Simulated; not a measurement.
# Calculated gradients around a point defect for GaAs with Zr replacing Ga

Defect: Zr replacing Ga, cell charge +1, 54 atoms; a supercell of GaAs (zinc blende type, F-43m) built from a structure deposited in the COD, with all atoms left at the host's positions.

Space group F-43m (No. 216); a = 16.9611 Å.

| site | Wyckoff | site symmetry | x | y | z |
| --- | --- | --- | --- | --- | --- |
| Zr | 4a | -43m | 0.0000 | 0.0000 | 0.0000 |
| Ga2 | 48h | ..m | 0.1667 | 0.0000 | 0.1667 |
| Ga5 | 16e | .3m | 0.3333 | 0.8333 | 0.1667 |
| Ga9 | 16e | .3m | 0.6667 | 0.6667 | 0.3333 |
| Ga15 | 24f | 2.mm | 0.5000 | 0.6667 | 0.5000 |
| As28 | 16e | .3m | 0.0833 | 0.9167 | 0.0833 |
| As29 | 24g | 2.mm | 0.2500 | 0.9167 | 0.2500 |
| As33 | 48h | ..m | 0.5833 | 0.7500 | 0.4167 |
| As41 | 16e | .3m | 0.4167 | 0.5833 | 0.4167 |
| As54 | 4c | -43m | 0.7500 | 0.2500 | 0.7500 |

One atom of each set is listed; the run and its k-mesh use a cell of 54 atoms with edges of 11.99, 11.99, 11.99 Å.

Level of theory: DFT, PBE, plane waves and PAW, scalar-relativistic, 420 eV cutoff, Γ-centred 2×2×2 k-points, Fermi–Dirac smearing 0.01 eV, cell charge +1.

C_Q = eQV_zz/h, which is 24.18 MHz for Q = 1 b and V_zz = 10²¹ V/m²; η = (V_xx − V_yy)/V_zz.

Moments used: Q(91Zr) = -176.0 mb; Q(75As) = 311.0 mb; Q(69Ga) = 171.0 mb.

(1) What gradients do the nuclei at and around the defect feel?

## Answers

(1) The run is not spin-polarised.

```json
{"site": "Zr", "atoms alike": "1", "distance (Å)": "0.00", "to the next image (Å)": "11.99", "V_zz (10²¹ V/m²)": "0.00", "η": "–", "C_Q (MHz)": "0"}
{"site": "As28", "atoms alike": "4", "distance (Å)": "2.45", "to the next image (Å)": "10.09", "V_zz (10²¹ V/m²)": "-14.13", "η": "0.00", "C_Q (MHz)": "-106"}
{"site": "Ga2", "atoms alike": "12", "distance (Å)": "4.00", "to the next image (Å)": "8.00", "V_zz (10²¹ V/m²)": "2.19", "η": "0.12", "C_Q (MHz)": "9.04"}
{"site": "As33", "atoms alike": "12", "distance (Å)": "4.69", "to the next image (Å)": "8.36", "V_zz (10²¹ V/m²)": "-1.09", "η": "0.04", "C_Q (MHz)": "-8.19"}
{"site": "Ga15", "atoms alike": "6", "distance (Å)": "5.65", "to the next image (Å)": "8.94", "V_zz (10²¹ V/m²)": "0.20", "η": "0.97", "C_Q (MHz)": "0.824"}
{"site": "As29", "atoms alike": "6", "distance (Å)": "6.16", "to the next image (Å)": "6.16", "V_zz (10²¹ V/m²)": "2.45", "η": "0.34", "C_Q (MHz)": "18.4"}
{"site": "Ga5", "atoms alike": "4", "distance (Å)": "6.92", "to the next image (Å)": "6.92", "V_zz (10²¹ V/m²)": "-0.31", "η": "0.00", "C_Q (MHz)": "-1.27"}
{"site": "As54", "atoms alike": "1", "distance (Å)": "7.34", "to the next image (Å)": "7.34", "V_zz (10²¹ V/m²)": "0.00", "η": "–", "C_Q (MHz)": "0"}
```

The nearest sites are listed, then the nearest (where missing) and the farthest of each element: 8 of 10 sites, with |V_zz| up to 0.34 on the others.

In the pure host every site is cubic and has no gradient, so all of these come from the defect and its images.

The impurity has 4 As at 2.45 Å.

The defect repeats with the cell of 54 atoms, so it feels its images. As29, Ga5 and As54 lie about as near to a second image as to the first, so V_zz and η there (zeros too) aren't those beside a lone defect. A uniform background compensates the cell's charge. Without spin–orbit coupling (the program notes it for Zr) the gradients can shift by some per cent, and by up to a factor of two as the program warns. With a gap of 0.6 eV on this mesh, small gradients can still move by 0.1 × 10²¹ V/m² or more as the k-mesh gets denser. The neighbours have not yet relaxed around the defect (largest force 1.7 eV/Å), and relaxing can change the values around it severalfold. Where η is near 1 the sign of V_zz means little.

A run of the calculation behind this (54 atoms in its input) took 74 s (wall time) on 4 threads of Arm Neoverse V2, with a peak memory of 5.8 GiB. The command was `dft run input.yaml --threads 4 --pin off --max-ram 8192MiB --backend cpu --events-out ev --progress --plain --runs-dir out`. The machine was shared, so the time is rough. The program was a development build.
